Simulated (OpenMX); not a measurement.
# SiO2 under changes of volume

One of the cells (16.690 Å³/atom); the others are scaled copies at fixed shape and fractional positions:

```xyz
12
Lattice="5.1868 0.0000 0.0000 0.0000 8.4647 0.0000 -2.5511 0.0000 4.5616" Properties=species:S:1:pos:R:3 pbc="T T T"
Si    2.8854    4.7705    1.4338
Si   -0.2497    0.5382    3.1278
Si    0.3064    3.7142    2.9541
Si    2.3294    7.9466    1.6075
O     2.6048    6.3582    1.5237
O     0.9268    8.1694    2.3892
O     0.4167    4.3360    4.4412
O     0.0309    2.1258    3.0380
O     1.7089    3.9370    2.1724
O     2.2191    0.1036    0.1205
O    -0.8831    4.4579    2.1482
O     3.5188    0.2255    2.4134
```

The cell comes from a database or a generator and needn't be the stable form of this composition.

* Program: OpenMX 3.8.5
* Functional: LDA
* Potentials or basis: OpenMX 2013 LDA set, Si7.0-s2p2d1, O6.0-s2p2d1, fixed grid of 54 × 100 × 54 points
* k mesh: 7 × 3 × 7
* Occupations: fermi-dirac, width 0.05 eV
* Spin: no spin polarisation

| volume (Å³/atom) | energy over the lowest point (meV/atom) | gap on the mesh (eV) | largest force (eV/Å) |
| --- | --- | --- | --- |
| 15.688 | ? | ? | ? |
| 16.022 | 6.40 | 6.14 | 0.412 |
| 16.356 | 0.00 | 6.03 | 0.255 |
| 16.690 | 0.33 | 5.90 | 0.109 |
| 17.024 | 6.74 | 5.75 | 0.086 |
| 17.357 | 18.67 | 5.59 | 0.157 |
| 17.691 | 35.59 | 5.42 | 0.271 |

Question: What does the run at 15.688 Å³/atom give?

Answer: Energy over the lowest point 20.23 meV/atom; gap on the mesh 6.25 eV; largest force 0.590 eV/Å.

Worked out: A Birch-Murnaghan fit of order 3 (a polynomial in V^(-2/3)) to the other rows has its minimum at 16.50 Å³/atom with B0 = V·E''(V) = 153 GPa and B' = 3.9 at fixed shape and positions, which overstates the stiffness. It gives 20.25 meV/atom at 15.688 Å³/atom, against the run's 20.23. A parabola through the other rows of the gap, of slope -4.07 eV per unit of ln V (its deformation potential) there, extrapolates to 6.24 eV, against the run's 6.25.

Energies are extrapolated to zero smearing.

Caveats: an odd mesh through Γ misses points on the zone boundary, where band edges often lie; the basis of atomic orbitals isn't converged, which shifts pressures, moduli and gaps.

Run times: 7 timed runs behind this (LDA single point; inputs of 12 atoms) took 3.9 to 6.5 min of wall time each (median 4.4 min), on one thread of Intel Xeon Platinum 8488C (Sapphire Rapids). Launch command: `openmx SiO2.dat -nt 1 > SiO2.std`. The hosts were shared with other jobs, which can slow a run.
